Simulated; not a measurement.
Ga2S3 (Imm2) from a database structure, relaxed with r2SCAN, was run under altered settings. All numbers are computed, without spin polarisation but where a row says otherwise.

```
Ga S
1.0
    -1.83787    5.56446    2.67986
     1.83787   -5.56446    2.67986
     1.83787    5.56446   -2.67986
Ga S
2 3
Direct
  0.16627 0.00701 0.15926
  0.84775 0.00701 0.84074
  0.90838 0.24243 0.66595
  0.57649 0.24243 0.33405
  0.25111 0.25111 0.00000
```

The base run's other keys:
```yaml
kpoints:
  mp_grid: { grid: [4, 4, 4] }
hamiltonian:
  xc: hse06
scf:
  occupations: { method: fixed }
  n_extra_bands: 5
```

It takes 15 iterations with 2133 plane waves at 420 eV and 18 k points, and leaves a mean stress of +0.52 GPa. The gap over this mesh is 2.593 eV. It ran on 4 threads of Arm Neoverse N1, on a shared host.

Outcomes, with energy and stress as changes against the base:
```csv
setting,outcome,ΔF (meV/atom),Δ mean stress (GPa),gap on the mesh (eV),iterations,wall time
"PBE hybrid, exx coeff 0.35, omega 0.2078 1/Å",converged,–,-0.7,3.064,17,75 s
basis.ecutwfc: 350,"converged, warned",+3.7,0.0,2.592,15,47 s
```
A dash marks a value that wasn't obtained or can't be compared. Stress is positive in compression. The base took 66 s.

- PBE hybrid, exx coeff 0.35, omega 0.2078 1/Å. That is 35 % exact exchange, screened with ω = 0.2078 1/Å, against HSE06's 25 % screened at 0.208 1/Å. The mean stress moves by -0.7 GPa and the gap on the mesh by +0.471 eV (to 3.064). Totals of different functionals aren't comparable.
- basis.ecutwfc: 350. 1625 plane waves in place of 2133. The free energy moves by +3.7 meV an atom, the mean stress by 0.0 GPa and the gap on the mesh by -0.001 eV (to 2.592). The basis is too small: these are errors of the cutoff. Warned: cutoff below recommended.

Spin-orbit coupling is left out.

The program warns that its thresholds are loose for a hybrid's stress.

The meshes of the hybrids are coarse, so their gaps aren't converged to the digits shown.
